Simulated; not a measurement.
Crystal: NbRh.

```
Rh Nb
1.0
     2.84200    0.00000    0.00000
     0.00000    2.84200    0.00000
     0.00000    0.00000    3.80900
Rh Nb
1 1
Direct
  0.50000 0.50000 0.50000
  0.00000 0.00000 0.00000
```

```yaml
Program: an electronic-structure code
Task: relaxation of cell and atoms
Functional: RPBE
Potentials_or_basis: built-in PAW
Cutoff: "420 eV (not typed: the program's choice for these potentials)"
k_mesh: 9 × 9 × 7
Occupations: fermi-dirac, width 0.05 eV
Spin: no spin polarisation
```

At the start: volume 15.38 Å³/atom.

Where does the relaxation end?

It ends after 4 steps and the volume is 16.11 Å³/atom (+4.8 %); space group P4/mmm (No. 123, to 0.05 Å).

The path:
```csv
step,energy change (eV),largest force (eV/Å),volume (Å³)
1,0.0000,0.0000,30.77
2,-0.0504,0.0000,32.24
3,-0.0504,0.0000,32.23
4,-0.0512,0.0000,32.23
```

Final structure:
```yaml
crystal:
  lattice:
    - [2.87342, 0.00000, 0.00000]
    - [0.00000, 2.87342, 0.00000]
    - [0.00000, 0.00000, 3.90342]
  atoms:
    - { symbol: Rh, position: [0.50000, 0.50000, 0.50000] }
    - { symbol: Nb, position: [0.00000, 0.00000, 0.00000] }
```

Caveat: the plane-wave basis is chosen anew once the cell has moved, so the energies of steps on either side of that aren't comparable; the PAW data sets come from PBE, with cores solved anew for the run's functional, which leaves a small shift of forces and pressure.

Run time: the RPBE cell relaxation behind this (2 atoms in its input) took 5.8 s (wall time) on 2 threads of Arm Neoverse V2, with a peak memory of 0.33 GiB. Command: `dft run input.yaml --threads 2 --pin off --max-ram 5632MiB --backend cpu --events-out ev --progress --plain --runs-dir out`. The host was shared with other jobs. The program was a development build.
